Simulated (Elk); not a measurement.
## KI: single point with PBE

The system is KI.

```
CELL_PARAMETERS angstrom
4.29120 0.00000 0.00000
0.00000 4.29120 0.00000
0.00000 0.00000 4.29120
ATOMIC_POSITIONS crystal
I 0.50000 0.50000 0.50000
K 0.00000 0.00000 0.00000
```

Measurements of this composition are mostly on another form, of space group No. 225.

```yaml
Program: Elk 11.2.3 (patched build)
Task: single point
Functional: PBE
Potentials_or_basis: APW+lo converged
rgkmax: 10
k_mesh: 6 × 6 × 6
Occupations: fermi-dirac, width 0.05 eV
Spin: no spin polarisation
```

```json
{
 "Band gap on the k mesh": "3.33 eV, indirect (least direct gap 3.69 eV)"
}
```

Levels at points of the mesh, in eV from the valence-band top:
| k point | band 10 | band 11 | band 12 | band 13 | band 14 | band 15 | band 16 | band 17 |
| --- | --- | --- | --- | --- | --- | --- | --- | --- |
| (0.00, 0.00, 0.00) | -11.16 | -0.36 | -0.36 | -0.36 | 3.33 | 4.77 | 4.77 | 8.37 |
| (0.50, 0.00, 0.00) | -10.86 | -2.29 | -0.29 | -0.29 | 5.49 | 6.18 | 7.05 | 7.07 |
| (0.50, 0.50, 0.00) | -10.82 | -1.71 | -1.71 | 0.00 | 3.92 | 5.70 | 6.80 | 6.80 |
| (0.50, 0.50, 0.50) | -10.64 | -1.66 | -1.66 | -1.66 | 5.64 | 5.64 | 5.64 | 8.81 |

It took 43 s on 4 threads of Arm Neoverse V2 (shared host), peak memory 0.34 GiB.

Caveat: spin-orbit coupling is left out, which moves the levels of the heavy elements; some core charge leaks from the spheres. A k mesh can miss the band edges.
